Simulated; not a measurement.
# ZrCu5: a single-point run

The task is a single-point run on ZrCu5. The structure is shown as the input types it.

The COD entry's cell or inner coordinates are ideal or old and differ from later refinements, so a difference from it is no clean test against experiment.

Program: an electronic-structure code. Level of theory: DFT, PBE, all-electron PAW with datasets made for the crystal, scalar-relativistic. These are calculated values, not measurements.

**1. Starting point**

It takes space group F-43m (No. 216, cubic). The conventional cell has a = 6.870 Å, b = 6.870 Å, c = 6.870 Å, α = 90.00°, β = 90.00°, γ = 90.00°. Zr (site symmetry -43m) is surrounded by 16 Cu at 2.85 to 2.97 Å. Around Cu (site symmetry -43m) lie 12 Cu at 2.85 Å and 4 Zr at 2.97 Å. Cu (site symmetry 3m) has 6 Cu at 2.43 Å as nearest neighbours.

Structure file:

```
Zr Cu
1.0
     0.00000    3.43500    3.43500
     3.43500    0.00000    3.43500
     3.43500    3.43500    0.00000
Zr Cu
1 5
Direct
  0.00000 0.00000 0.00000
  0.75000 0.75000 0.75000
  0.37500 0.87500 0.37500
  0.37500 0.37500 0.87500
  0.37500 0.37500 0.37500
  0.87500 0.37500 0.37500
```

**2. Input and run**

input.yaml

```yaml
crystal:
  lattice:
    - [0.0, 3.435, 3.435]
    - [3.435, 0.0, 3.435]
    - [3.435, 3.435, 0.0]
  atoms:
    - { symbol: Zr, position: [0.0, 0.0, 0.0] }
    - { symbol: Cu, position: [0.75, 0.75, 0.75] }
    - { symbol: Cu, position: [0.375, 0.875, 0.375] }
    - { symbol: Cu, position: [0.375, 0.375, 0.875] }
    - { symbol: Cu, position: [0.375, 0.375, 0.375] }
    - { symbol: Cu, position: [0.875, 0.375, 0.375] }
kpoints:
  mp_grid: { grid: [7, 7, 7] }
  band_path:
    path:
      - [0.0, 0.0, 0.0]
      - [-0.5, -0.5, 0.0]
      - [-0.375, -0.375, 0.25]
      - [-0.375, 0.0, 0.375]
      - [0.0, 0.0, 0.0]
      - [0.0, 0.0, 0.5]
      - [-0.5, -0.25, 0.25]
      - [-0.5, -0.5, 0.0]
    npoints: 8
scf:
  occupations: { method: fermi_dirac, width: 2.0 }
  max_iter: 50
hamiltonian:
  xc: pbe
  pseudopotentials: { kind: all_electron, datasets: crystal }
output:
  forces: true
  stress: true
  eigenvalues: true
  efg: { contact_densities: true }
```

Started as:

```
$ dft run input.yaml --threads 2 --pin off --max-ram 6144MiB --backend cpu --events-out ev --progress --plain --runs-dir out
```

**Question.** How will this run end, and is anything wrong with its input?

The program finished normally, with warnings (band levels unverified, crystal datasets made, gradients without spin orbit). It gives a pressure of 40 GPa, which is large; a structure far from rest gives such values too, whatever the setting.

Look at the input: scf.occupations.width is 2.0. The width is far wider than usual, so occupations near the Fermi level are blurred and the entropy term grows. A Fermi-Dirac width of 2 eV is an electron temperature of 23200 K.

Run again and compare: set scf.occupations.width to 0.08.

Timing: of two timed runs behind this (inputs of 6 atoms), the shorter took 56 s of wall time and the longer 2.4 min, on 2 threads of Arm Neoverse V1. The hosts were shared, and the program was a development build.
